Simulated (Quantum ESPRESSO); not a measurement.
# SrTl (Pm-3m) in Quantum ESPRESSO: convergence with wavefunction cutoff

Aim: find how far wavefunction cutoff must go before the results for SrTl settle, at PBE. This setting moves, with any that are tied to it; all else stays.

Program: Quantum ESPRESSO 7.5. These are calculated values, not measurements. Logs are shortened: lines on timing, memory, paths and dates and some standing lists are left out, and cuts for length are marked.

### Step 1. The structure

It takes space group Pm-3m (No. 221, cubic). The conventional cell has a = 4.032 Å, b = 4.032 Å, c = 4.032 Å, α = 90.00°, β = 90.00°, γ = 90.00°. Tl (site symmetry m-3m) has 8 Sr at 3.49 Å as nearest neighbours. Sr (site symmetry m-3m) has 8 Tl at 3.49 Å as nearest neighbours.

### Step 2. With wavefunction cutoff 24 Ry

The input, pw.in:

```
&CONTROL
  calculation = 'scf'
  prefix = 'pwscf'
  outdir = './tmp'
  pseudo_dir = './pseudo'
  tprnfor = .true.
  tstress = .true.
  disk_io = 'nowf'
/
&SYSTEM
  ibrav = 0
  nat = 2
  ntyp = 2
  ecutwfc = 24
  nbnd = 18
  occupations = 'smearing'
  smearing = 'mv'
  degauss = 0.00999582
/
&ELECTRONS
  conv_thr = 4d-10
  electron_maxstep = 120
  mixing_beta = 0.5
/
ATOMIC_SPECIES
Tl   204.3800 81_Tl_13_3.0_3.2_pbe_n_v1.0.upf
Sr    87.6200 38_Sr_10_2.3_2.5_pbe_n_v1.0.upf
CELL_PARAMETERS angstrom
   4.0320000000    0.0000000000    0.0000000000
   0.0000000000    4.0320000000    0.0000000000
   0.0000000000    0.0000000000    4.0320000000
ATOMIC_POSITIONS crystal
Tl     0.5000000000    0.5000000000    0.5000000000
Sr     0.0000000000    0.0000000000    0.0000000000
K_POINTS automatic
7 7 7 0 0 0
```

Potentials or basis: SPMS 1.0 PBE.

On the command line:

```sh
OMP_NUM_THREADS=1 pw.x -in pw.in > pw.out
```

pw.out:

```text
This program is part of the open-source Quantum ESPRESSO suite
     for quantum simulation of materials; please cite
         "P. Giannozzi et al., J. Phys.:Condens. Matter 21 395502 (2009);
         "P. Giannozzi et al., J. Phys.:Condens. Matter 29 465901 (2017);
         "P. Giannozzi et al., J. Chem. Phys. 152 154105 (2020);
     in publications or presentations arising from this work. More details at

     Message from routine setup:
     using ibrav=0 with symmetry is DISCOURAGED, use correct ibrav instead

     G-vector sticks info
     --------------------
     sticks:   dense  smooth     PW     G-vecs:    dense   smooth      PW
     Sum         437     437    137                 7075     7075    1237

     Using Slab Decomposition

     bravais-lattice index     =            0
     lattice parameter (alat)  =       7.6194  a.u.
     unit-cell volume          =     442.3420 (a.u.)^3
     number of atoms/cell      =            2
     number of atomic types    =            2
     number of electrons       =        23.00
     number of Kohn-Sham states=           18
     kinetic-energy cutoff     =      24.0000  Ry
     charge density cutoff     =      96.0000  Ry
     scf convergence threshold =      4.0E-10
     mixing beta               =       0.5000
     number of iterations used =            8  plain     mixing
     Exchange-correlation= PBE
                           (   1   4   3   4   0   0   0)

     celldm(1)=   7.619376  celldm(2)=   0.000000  celldm(3)=   0.000000
     celldm(4)=   0.000000  celldm(5)=   0.000000  celldm(6)=   0.000000

     crystal axes: (cart. coord. in units of alat)
               a(1) = (   1.000000   0.000000   0.000000 )
               a(2) = (   0.000000   1.000000   0.000000 )
               a(3) = (   0.000000   0.000000   1.000000 )

     reciprocal axes: (cart. coord. in units 2 pi/alat)
               b(1) = (  1.000000  0.000000  0.000000 )
               b(2) = (  0.000000  1.000000  0.000000 )
               b(3) = (  0.000000  0.000000  1.000000 )

     PseudoPot. # 1 for Tl read from file:
     81_Tl_13_3.0_3.2_pbe_n_v1.0.upf
     Pseudo is Norm-conserving + core correction, Zval = 13.0
     Generated using ONCVPSP code by D. R. Hamann
     Using radial grid of 2026 points,  6 beta functions with:
                l(1) =   0
                l(2) =   0
                l(3) =   1
                l(4) =   1
                l(5) =   2
                l(6) =   2

     PseudoPot. # 2 for Sr read from file:
     38_Sr_10_2.3_2.5_pbe_n_v1.0.upf
     Pseudo is Norm-conserving + core correction, Zval = 10.0
     Generated using ONCVPSP code by D. R. Hamann
     Using radial grid of 1836 points,  6 beta functions with:
                l(1) =   0
                l(2) =   0
                l(3) =   1
                l(4) =   1
                l(5) =   2
                l(6) =   2

     atomic species   valence    mass     pseudopotential
     Tl               13.00   204.38000     Tl( 1.00)
     Sr               10.00    87.62000     Sr( 1.00)

     48 Sym. Ops., with inversion, found

   Cartesian axes

     site n.     atom                  positions (alat units)
         1        Tl     tau(   1) = (   0.5000000   0.5000000   0.5000000  )
         2        Sr     tau(   2) = (   0.0000000   0.0000000   0.0000000  )

     number of k points=    20  Marzari-Vanderbilt smearing, width (Ry)=  0.0100
                       cart. coord. in units 2pi/alat
        k(    1) = (   0.0000000   0.0000000   0.0000000), wk =   0.0058309
        k(    2) = (   0.0000000   0.0000000   0.1428571), wk =   0.0349854
        k(    3) = (   0.0000000   0.0000000   0.2857143), wk =   0.0349854
        k(    4) = (   0.0000000   0.0000000   0.4285714), wk =   0.0349854
        k(    5) = (   0.0000000   0.1428571   0.1428571), wk =   0.0699708
        k(    6) = (   0.0000000   0.1428571   0.2857143), wk =   0.1399417
[... 12 lines left out ...]
        k(   19) = (   0.2857143   0.4285714   0.4285714), wk =   0.1399417
        k(   20) = (   0.4285714   0.4285714   0.4285714), wk =   0.0466472

     Dense  grid:     7075 G-vectors     FFT dimensions: (  24,  24,  24)

     Initial potential from superposition of free atoms

     starting charge      22.9867, renormalised to      23.0000
     Starting wfcs are   14 randomized atomic wfcs +    4 random wfcs

     Self-consistent Calculation

     iteration #  1     ecut=    24.00 Ry     beta= 0.50
     Davidson diagonalization with overlap
     ethr =  1.00E-02,  avg # of iterations =  6.2

     Threshold (ethr) on eigenvalues was too large:
     Diagonalizing with lowered threshold

     Davidson diagonalization with overlap
     ethr =  7.59E-05,  avg # of iterations =  5.5

     total energy              =    -181.56461746 Ry
     estimated scf accuracy    <       0.01894074 Ry

     iteration #  2     ecut=    24.00 Ry     beta= 0.50
     Davidson diagonalization with overlap
     ethr =  8.24E-05,  avg # of iterations =  2.0

     total energy              =    -181.56790425 Ry
     estimated scf accuracy    <       0.00134864 Ry

     iteration #  3     ecut=    24.00 Ry     beta= 0.50
     Davidson diagonalization with overlap
     ethr =  5.86E-06,  avg # of iterations =  3.5

     total energy              =    -181.56809170 Ry
     estimated scf accuracy    <       0.00023764 Ry
[... 26 lines left out ...]
     total energy              =    -181.56811139 Ry
     estimated scf accuracy    <          4.8E-10 Ry

     iteration #  8     ecut=    24.00 Ry     beta= 0.50
     Davidson diagonalization with overlap
     ethr =  2.07E-12,  avg # of iterations =  3.2

     total energy              =    -181.56811139 Ry
     estimated scf accuracy    <          7.7E-10 Ry

     iteration #  9     ecut=    24.00 Ry     beta= 0.50
     Davidson diagonalization with overlap
     ethr =  2.07E-12,  avg # of iterations =  2.0

     End of self-consistent calculation

          k = 0.0000 0.0000 0.0000 (   895 PWs)   bands (ev):

   -26.1810  -8.1196  -8.1196  -8.1196  -1.8298  -1.8298  -1.7222  -1.7222
    -1.7222   1.7510  10.8982  10.8982  12.5351  12.5351  12.5351  14.0589
    14.7422  14.7422

          k = 0.0000 0.0000 0.1429 (   876 PWs)   bands (ev):

   -26.1788  -8.1640  -8.1171  -8.1171  -1.8246  -1.7962  -1.7249  -1.7249
    -1.7180   1.9538  10.0201  10.9611  12.2055  12.2055  12.3006  14.7465
    15.1981  15.1981

          k = 0.0000 0.0000 0.2857 (   868 PWs)   bands (ev):

   -26.1741  -8.2613  -8.1115  -8.1115  -1.8164  -1.7332  -1.7322  -1.7322
    -1.7146   2.5049   8.2334  11.1183  11.6701  11.6701  13.2248  14.7485
    16.2090  16.2090
[... 91 lines left out ...]
          k = 0.2857 0.4286 0.4286 (   886 PWs)   bands (ev):

   -26.1538  -8.2822  -8.2812  -8.2079  -1.8005  -1.7725  -1.7704  -1.6492
    -1.5942   4.1747   8.5080   8.5285   9.9485  12.1934  13.4287  13.5150
    16.1369  16.5421

          k = 0.4286 0.4286 0.4286 (   892 PWs)   bands (ev):

   -26.1503  -8.2756  -8.2756  -8.2750  -1.7862  -1.7753  -1.7753  -1.5918
    -1.5918   4.6520   8.3439   8.3439   8.7197  13.3486  13.6445  13.6445
    16.4004  16.4004

     the Fermi energy is     9.5826 ev

!    total energy              =    -181.56811139 Ry
     estimated scf accuracy    <          4.7E-12 Ry
     smearing contrib. (-TS)   =      -0.00002577 Ry
     internal energy E=F+TS    =    -181.56808562 Ry

     The total energy is F=E-TS. E is the sum of the following terms:
     one-electron contribution =     -33.24095332 Ry
     hartree contribution      =      29.25415748 Ry
     xc contribution           =     -50.04638296 Ry
     ewald contribution        =    -127.53490681 Ry

     convergence has been achieved in   9 iterations

     Forces acting on atoms (cartesian axes, Ry/au):

     atom    1 type  1   force =     0.00000000    0.00000000    0.00000000
     atom    2 type  2   force =     0.00000000    0.00000000    0.00000000

     Total force =     0.000000     Total SCF correction =     0.000000

     Computing stress (Cartesian axis) and pressure

          total   stress  (Ry/bohr**3)                   (kbar)     P=      -14.76
  -0.00010035   0.00000000   0.00000000          -14.76        0.00        0.00
   0.00000000  -0.00010035   0.00000000            0.00      -14.76        0.00
   0.00000000   0.00000000  -0.00010035            0.00        0.00      -14.76

=------------------------------------------------------------------------------=
   JOB DONE.
=------------------------------------------------------------------------------=
```

It took 4.4 s on 1 thread of Arm Neoverse V1, shared host; peak memory 0.05 GiB.

Results:

| Item | Value |
| --- | --- |
| Free energy | -2470.3600 eV |
| Pressure | -1.5 GPa |
| Band gap on the k mesh | none (metal or under the smearing width) |

### Step 3. With wavefunction cutoff 30 Ry

pw.in: that of step 2 with these lines changed.

```diff
@@ -13,3 +13,3 @@
   ntyp = 2
-  ecutwfc = 24
+  ecutwfc = 30
   nbnd = 18
```

Potentials or basis: SPMS 1.0 PBE.

On the command line:

```sh
OMP_NUM_THREADS=1 pw.x -in pw.in > pw.out
```

It took 6.2 s on 1 thread of Arm Neoverse V1, shared host; peak memory 0.05 GiB.

Results:

- Free energy: -2470.4593 eV
- Pressure: 1.4 GPa
- Band gap on the k mesh: none (metal or under the smearing width)

### Step 4. With wavefunction cutoff 37 Ry

pw.in: that of step 3 with these lines changed.

```diff
@@ -13,3 +13,3 @@
   ntyp = 2
-  ecutwfc = 30
+  ecutwfc = 37
   nbnd = 18
```

On the command line:

```sh
OMP_NUM_THREADS=1 pw.x -in pw.in > pw.out
```

Wall time 8 s (1 thread of Arm Neoverse V1, shared host); peak memory 0.05 GiB.

Results:

```
Free energy            : -2470.4601 eV
Pressure               : 1.4 GPa
Band gap on the k mesh : none (metal or under the smearing width)
```

### Step 5. With wavefunction cutoff 43 Ry

pw.in: that of step 4 with these lines changed.

```diff
@@ -13,3 +13,3 @@
   ntyp = 2
-  ecutwfc = 37
+  ecutwfc = 43
   nbnd = 18
```

On the command line:

```sh
OMP_NUM_THREADS=1 pw.x -in pw.in > pw.out
```

It took 7.6 s on 1 thread of Arm Neoverse V1, shared host; peak memory 0.05 GiB.

Results:

```
Free energy            : -2470.4602 eV
Pressure               : 1.4 GPa
Band gap on the k mesh : none (metal or under the smearing width)
```

### Step 6. With wavefunction cutoff 49 Ry

pw.in: that of step 5 with these lines changed.

```diff
@@ -13,3 +13,3 @@
   ntyp = 2
-  ecutwfc = 43
+  ecutwfc = 49
   nbnd = 18
```

Potentials or basis: SPMS 1.0 PBE.

On the command line:

```sh
OMP_NUM_THREADS=1 pw.x -in pw.in > pw.out
```

Run time: 14 s. Hardware: 1 thread of Arm Neoverse V1, shared host; peak memory 0.06 GiB.

The run converged. Its results:

* Free energy: -2470.4603 eV
* Pressure: 1.4 GPa
* Band gap on the k mesh: none (metal or under the smearing width)

### Step 7. With wavefunction cutoff 55 Ry

pw.in: that of step 6 with these lines changed.

```diff
@@ -13,3 +13,3 @@
   ntyp = 2
-  ecutwfc = 49
+  ecutwfc = 55
   nbnd = 18
```

On the command line:

```sh
OMP_NUM_THREADS=1 pw.x -in pw.in > pw.out
```

Wall time 14 s (1 thread of Arm Neoverse V1, shared host); peak memory 0.07 GiB.

The run converged. Its results:

```yaml
Free_energy: -2470.4603 eV
Pressure: 1.4 GPa
Band_gap_on_the_k_mesh: none (metal or under the smearing width)
```

### Step 8. With wavefunction cutoff 61 Ry

pw.in: that of step 7 with these lines changed.

```diff
@@ -13,3 +13,3 @@
   ntyp = 2
-  ecutwfc = 55
+  ecutwfc = 61
   nbnd = 18
```

On the command line:

```sh
OMP_NUM_THREADS=1 pw.x -in pw.in > pw.out
```

Run time: 17 s. Hardware: 1 thread of Arm Neoverse V1, shared host; peak memory 0.07 GiB.

Results (log left out):

```
Free energy            : -2470.4604 eV
Pressure               : 1.4 GPa
Band gap on the k mesh : none (metal or under the smearing width)
```

### Step 9. With wavefunction cutoff 73 Ry

pw.in: that of step 8 with these lines changed.

```diff
@@ -13,3 +13,3 @@
   ntyp = 2
-  ecutwfc = 61
+  ecutwfc = 73
   nbnd = 18
```

Potentials or basis: SPMS 1.0 PBE.

On the command line:

```sh
OMP_NUM_THREADS=1 pw.x -in pw.in > pw.out
```

Run time: 26 s. Hardware: 1 thread of Arm Neoverse V1, shared host; peak memory 0.09 GiB.

The run converged. Its results:

```yaml
Free_energy: -2470.4604 eV
Pressure: 1.4 GPa
Band_gap_on_the_k_mesh: none (metal or under the smearing width)
```

### Step 10. With wavefunction cutoff 92 Ry

pw.in: that of step 9 with these lines changed.

```diff
@@ -13,3 +13,3 @@
   ntyp = 2
-  ecutwfc = 73
+  ecutwfc = 92
   nbnd = 18
```

On the command line:

```sh
OMP_NUM_THREADS=1 pw.x -in pw.in > pw.out
```

Wall time 32 s (1 thread of Arm Neoverse V1, shared host); peak memory 0.11 GiB.

Results (log left out):

```yaml
Free_energy: -2470.4605 eV
Pressure: 1.4 GPa
Band_gap_on_the_k_mesh: none (metal or under the smearing width)
```

### Step 11. Summary

```csv
wavefunction cutoff,"energy less the tightest run, at zero smearing (meV/atom)",pressure (GPa),SCF cycles,CPU time (s),peak memory (GiB)
24 Ry,50.23,-1.48,9,4.4,0.05
30 Ry,0.59,1.39,8,6.2,0.05
37 Ry,0.20,1.40,9,8,0.05
43 Ry,0.11,1.41,9,7.6,0.05
49 Ry,0.09,1.41,9,14,0.06
55 Ry,0.06,1.41,9,14,0.07
61 Ry,0.05,1.41,9,17,0.07
73 Ry,0.02,1.41,9,26,0.09
92 Ry,0.00,1.41,9,32,0.11
```

Against the tightest run, the energy stays within 1 meV/atom from 30 Ry on; the pressure stays within 0.1 GPa from 30 Ry on. The tightest run that finished is the yardstick and may itself not be fully converged.
